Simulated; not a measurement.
The system is CSO.

```
S O C
1.0
     2.60072   -3.62786    0.00000
     2.60072    3.62786    0.00000
    -0.93099    0.00000    4.14162
S O C
1 1 1
Cartesian
  0.6916 0.0000 4.1354
  3.6703 0.0000 1.8075
  2.7876 0.0000 1.0286
```

The cell comes from a database or a generator and needn't be the stable form of this composition.

Base run:

| Quantity | Value |
| --- | --- |
| Program | unnamed code |
| Functional | r2SCAN0 form with a typed share of exact exchange |
| Potentials or basis | built-in PAW |
| Cutoff | 500 eV (not typed: the program's choice for these potentials) |
| k mesh | 4 × 4 × 4 |
| Occupations | fermi-dirac, width 0.05 eV |
| Spin | no spin polarisation |

Its results: band gap on the k mesh 9.19 eV, indirect (least direct gap 9.32 eV); pressure -4.4 GPa; largest force 4.154 eV/Å.

Question: After a change of settings the same cell gave: band gap on the k mesh 5.36 eV, indirect (least direct gap 5.46 eV); pressure -1.7 GPa; largest force 1.653 eV/Å. Which change was it?
A. share of exact exchange from 0.5 to 0
B. functional from r2SCAN0 form with a typed share of exact exchange to r2SCAN0; share of exact exchange from 0.5 to 0.25
C. share of exact exchange from 0.5 to 0.15
D. share of exact exchange from 0.5 to 0.35

Answer: A.

Caveats: the PAW data sets come from PBE, with cores solved anew for the run's functional, which leaves a small shift of forces and pressure; forces of over 1 eV/Å show positions far from the minimum, so gaps and moduli don't describe the material at rest; the thresholds are loose for stress (some runs).

Run times: 6 timed runs behind this (inputs of 3 atoms) took 4.6 to 73 s of wall time each (median 59 s), on 2 threads of Arm Neoverse V1. For example: r2SCAN0 single point, 61 s. Launch command: `dft run input.yaml --threads 2 --pin off --max-ram 5632MiB --backend cpu --events-out ev --progress --plain --runs-dir out`. The hosts were shared with other jobs. The program was a development build.
